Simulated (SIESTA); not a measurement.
Crystal: ScTaN2.

```
Ta Sc N
1.0
     3.06307    0.00000    0.00000
    -1.53154    2.65270    0.00000
     0.00000    0.00000   10.62310
Ta Sc N
2 2 4
Cartesian
  0.0000 1.7685 2.6558
  1.5315 0.8842 7.9673
  0.0000 0.0000 0.0000
  0.0000 0.0000 5.3115
  1.5315 0.8842 3.9915
  0.0000 1.7685 6.6316
  0.0000 1.7685 9.3031
  1.5315 0.8842 1.3200
```

The cell comes from a database or a generator and needn't be the stable form of this composition.

```yaml
Program: SIESTA 5.4.2
Task: single point
Functional: PBEsol
Potentials_or_basis: PseudoDojo 0.4 standard (PBEsol files)
Basis: DZP (energy shift 0.003 Ry; two zetas on semicore shells)
Grid_cutoff: 800 Ry
Energy_shift: 0.003 Ry
k_mesh: 10 × 10 × 3
Occupations: fermi-dirac, width 0.05 eV
Spin: no spin polarisation
```

On this cell: pressure -3.9 GPa; largest force 0.055 eV/Å; band gap on the k mesh none (metal or under the smearing width).

The same run follows on a disturbed copy (atoms moved at random, drawn with an rms of 0.05 Å):

```
Ta Sc N
1.0
     3.06307    0.00000    0.00000
    -1.53154    2.65270    0.00000
     0.00000    0.00000   10.62310
Ta Sc N
2 2 4
Direct
  0.33256 0.66468 0.25127
  0.65280 0.33808 0.75014
  0.00677 0.01469 0.00283
  0.01608 0.00458 0.49686
  0.65591 0.33219 0.37710
  0.33284 0.65942 0.62678
  0.36405 0.69265 0.87682
  0.67797 0.35837 0.12439
```

Problem. What changes?

Solution. The energy (extrapolated to zero smearing) moves by +21.1 meV/atom; pressure -3.0 GPa; largest force 1.273 eV/Å; band gap on the k mesh none (metal or under the smearing width).

Forces on the atoms (eV/Å):
```
Ta  -0.319  0.543 -0.215
Ta   1.232  0.169  0.274
Sc   0.288  0.324 -0.689
Sc  -0.478 -0.245  1.141
N    0.716  0.085 -0.452
N   -0.448  0.395 -0.655
N   -1.078 -0.583  0.143
N    0.084 -0.690  0.454
```

Stress tensor (GPa, compression positive):
```
-2.26  0.72 -0.02
 0.72 -2.26 -0.26
-0.02 -0.26 -4.43
```

Caveats: short orbitals over semicore shells can move pressures by several GPa; the basis of atomic orbitals isn't converged, which shifts pressures, moduli and gaps.

Time and hardware: of two timed runs behind this (PBEsol single point; inputs of 8 atoms), the shorter took 5.6 min of wall time and the longer 5.7 min, on one thread of Arm Neoverse V1. Launch command: `siesta < ScTaN2.fdf > ScTaN2.out 2>&1`. The hosts were shared, so the times are rough.
